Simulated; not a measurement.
# ScAl: generalised stacking fault

Computed with an electronic-structure code, DFT PBEsol, scalar-relativistic, plane waves, PAW. Cutoff 420 eV, Γ-centred 14×11×5 k-points, Gaussian smearing of 0.15 eV. No spin polarisation. Energies are free energies at this smearing, counted from the undisturbed cell; pressure is positive in compression.

Reference structure (relaxed at this level; it needn't be the usual structure):

```xyz
8
Lattice="-3.2907 0.0000 0.0000 0.0000 0.0000 -4.3368 0.0000 -11.0173 0.0000" Properties=species:S:1:pos:R:3 pbc="T T T"
Sc    0.0000   -6.4700   -3.2526
Sc   -1.6454   -0.9614   -3.2526
Sc    0.0000  -10.0559   -1.0842
Sc   -1.6454   -4.5473   -1.0842
Al    0.0000   -3.5212   -3.2526
Al   -1.6454   -9.0298   -3.2526
Al    0.0000   -1.9875   -1.0842
Al   -1.6454   -7.4961   -1.0842
```

The cut lies on the cell's a–b face, a (0 -1 0) plane (indices in the standard cell, whose axes needn't be the Cartesian ones shown) of area 14.27 Å², between layers 1.92 Å apart. Vector c is tilted by f times 1·a − 1·b (length 5.444 Å) with the atoms' Cartesian places fixed: one unrelaxed fault a cell. The cell is metallic on the mesh throughout.

```
     f  γ (mJ/m²) shear traction, the slope of γ along the slip (GPa)
0.0000          0                                                  0.0
0.0833        156                                                  7.1
0.1667        656                                                 14.8
0.2500       1471                                                 21.0
0.3333          ?                                                    ?
0.4167       4023                                                 29.5
0.5000          ?                                                  0.0
```

By symmetry 0.6667 repeats 0.3333, 0.8333 repeats 0.1667, 0.5833 repeats 0.4167, 0.7500 repeats 0.2500, 0.9167 repeats 0.0833 in energy, with the opposite slope along the path.

Q: Give the withheld values.

A: γ (mJ/m²) at f = 0.3333: 2608; shear traction, the slope of γ along the slip (GPa) at f = 0.3333: 29.5; γ (mJ/m²) at f = 0.5000: 4835.

Cost: 7 runs of about 7 core-minutes in all, on Intel Xeon 6975P-C (Granite Rapids) (shared hosts).